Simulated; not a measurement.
Al3Ru2: a faulty run and its cure

Intended: Al3Ru2, r2SCAN, plane waves and PAW. The input:

```yaml
crystal:
  lattice:
    - [-1.538900875, 1.538900875, 7.14310203]
    - [1.538900875, -1.538900875, 7.14310203]
    - [1.538900875, 1.538900875, -7.14310203]
  atoms:
    - { symbol: Al, position: [0.0, 0.0, 0.0] }
    - { symbol: Al, position: [0.80618462, 0.80618462, 0.0] }
    - { symbol: Al, position: [0.19381538, 0.19381538, 0.0] }
    - { symbol: Ru, position: [0.60586857, 0.60586857, 0.0] }
    - { symbol: Ru, position: [0.39413143, 0.39413143, 0.0] }
basis:
  ecutwfc: 500
kpoints:
  mp_grid: { grid: [16, 16, 16] }
hamiltonian:
  xc: r2scan
scf:
  occupations: { method: gaussian, width: 0.1 }
  n_extra_bands: 0
output:
  forces: true
  stress: true
  eigenvalues: true
```

Command:

```bash
dft run input.yaml --threads 1 --pin off --max-ram 2560MiB --backend cpu --events-out ev --progress --plain --runs-dir out
```

Output, shortened:

```text
Error: inconsistent input (scf.n_extra_bands, scf.occupations.method): n_bands = 21 leaves no empty band above the 21 bands per channel that the deck's 41 electrons occupy, and the occupations search for the Fermi level (a smearing at a finite width, or tetrahedra): a level found among occupied bands alone can fill a metal as an insulator …
```

Problem. What is the cause?
A. An SCF threshold too tight for the iterations allowed
B. Lattice vectors converted from bohr twice
C. Too few SCF iterations allowed
D. An unconverged density accepted at the iteration limit
E. No empty bands beside a smearing

Solution. E. A smearing spreads electrons over states above the Fermi level, and these must be among the bands solved. The cure is more bands.

Fix:

```diff
 scf:
-  n_extra_bands: 0
```

Result of the mended run: a pressure of -0.22 GPa, a largest force of 0.009 eV/Å, no gap.

The mended run took 76 s on 1 thread of Intel(R) Xeon(R) Platinum 8259CL CPU @ 2.50GHz (Skylake/Cascade Lake) (shared host), peak memory 0.96 GiB.